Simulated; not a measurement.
Set up this calculation, as the native input.

- Task: density of states
- Functional: PBE
- Potentials or basis: built-in PAW
- Cutoff: 420 eV (not typed: the program's choice for these potentials)
- k mesh: 5 × 5 × 5
- Occupations: fermi-dirac, width 0.05 eV
- Spin: no spin polarisation
- Hubbard terms: Ta d U = 3 eV
- Hubbard projectors: ortho-atomic (the default)
- Double counting: fll (the default)

The system is LiTaO3.

```
Ta O Li
1.0
     2.57700    1.48783    4.59433
    -2.57700    1.48783    4.59433
     0.00000   -2.97566    4.59433
Ta O Li
2 6 2
Direct
  0.49910 0.49910 0.49910
  0.99910 0.99910 0.99910
  0.13630 0.77357 0.38073
  0.77357 0.38073 0.13630
  0.38073 0.13630 0.77357
  0.88073 0.27357 0.63630
  0.63630 0.88073 0.27357
  0.27357 0.63630 0.88073
  0.21920 0.21920 0.21920
  0.71920 0.71920 0.71920
```

The input as run:

input.yaml

```yaml
crystal:
  lattice:
    - [2.577, 1.4878316437, 4.5943333333]
    - [-2.577, 1.4878316437, 4.5943333333]
    - [0.0, -2.9756632874, 4.5943333333]
  atoms:
    - { symbol: Ta, position: [0.4991, 0.4991, 0.4991] }
    - { symbol: Ta, position: [0.9991, 0.9991, 0.9991] }
    - { symbol: O, position: [0.1363, 0.77357, 0.38073] }
    - { symbol: O, position: [0.77357, 0.38073, 0.1363] }
    - { symbol: O, position: [0.38073, 0.1363, 0.77357] }
    - { symbol: O, position: [0.88073, 0.27357, 0.6363] }
    - { symbol: O, position: [0.6363, 0.88073, 0.27357] }
    - { symbol: O, position: [0.27357, 0.6363, 0.88073] }
    - { symbol: Li, position: [0.2192, 0.2192, 0.2192] }
    - { symbol: Li, position: [0.7192, 0.7192, 0.7192] }
hamiltonian:
  xc: pbe
  pseudopotentials: { kind: paw }
  hubbard: { sites: [{ species: Ta, l: d, u_eff: 3.0 }] }
kpoints:
  mp_grid: { grid: [5, 5, 5] }
scf:
  occupations: { method: fermi_dirac, width: 0.05 }
  n_extra_bands: 25
output:
  forces: true
  stress: true
  eigenvalues: true
  dos: { projected: false, de: 0.05, nscf_kmesh: { grid: [8, 8, 8] } }
  write_density: true
  write_potential: true
  elf: true
  volumetric_format: npy
```

Potentials or basis: built-in PAW.

The run is started by

```sh
$ dft run input.yaml --threads 4 --pin off --max-ram 11264MiB --backend cpu --events-out ev --progress --plain --runs-dir out
```

It gave:

The pressure is 6.5 GPa and the largest force is 0.367 eV/Å. The band gap on the k mesh is 4.26 eV, indirect (least direct gap 4.28 eV).

Caveat: odd divisions of the mesh miss points on the zone boundary, where band edges often lie, so the gap on the mesh can be too wide; the pressure holds a Pulay correction of +0.7 GPa for the finite cutoff; spin-orbit coupling is left out, which moves the levels of the heavy elements.

It took 9.9 s on 4 threads of Arm Neoverse V2, with other jobs on the host, peak memory 0.75 GiB.
